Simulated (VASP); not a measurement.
HgSe:

```
Hg Se
1.0
     0.00000    2.90461    2.90461
     2.90461    0.00000    2.90461
     2.90461    2.90461    0.00000
Hg Se
1 1
Direct
  0.00000 0.00000 0.00000
  0.50000 0.50000 0.50000
```

Measurements of this composition are mostly on another form, of space group No. 216.

* Program: VASP 6.6.1
* Task: single point
* Functional: PBE
* Potentials or basis: VASP PAW PBE potentials, release 64 (Hg, Se)
* Cutoff: 520 eV
* k mesh: 8 × 8 × 8
* Occupations: fermi-dirac, width 0.05 eV
* Spin: no spin polarisation

On this cell: pressure -0.1 GPa; largest force zero by symmetry; band gap on the k mesh none (metal or under the smearing width).

The same run follows on a disturbed copy (atoms moved at random, drawn with an rms of 0.05 Å):

```
CELL_PARAMETERS angstrom
0.00000 2.90461 2.90461
2.90461 0.00000 2.90461
2.90461 2.90461 0.00000
ATOMIC_POSITIONS crystal
Hg 0.98724 0.00593 0.01160
Se 0.49772 0.49541 0.51240
```

Problem. What does the disturbed cell give?

Solution. The energy (extrapolated to zero smearing) moves by +0.7 meV/atom; pressure -0.1 GPa; largest force 0.063 eV/Å; band gap on the k mesh none (metal or under the smearing width).

Forces on the atoms (eV/Å):
```
Hg  -0.041  0.048  0.000
Se   0.041 -0.048  0.000
```

Of two timed runs behind this (PBE single point; inputs of 2 atoms), the shorter took 12 s of wall time and the longer 91 s, on one MPI rank of Intel Xeon Platinum 8488C (Sapphire Rapids). Launch command: `mpirun -np 1 vasp_std > vasp.out`. The hosts were shared with other jobs, which can slow a run.
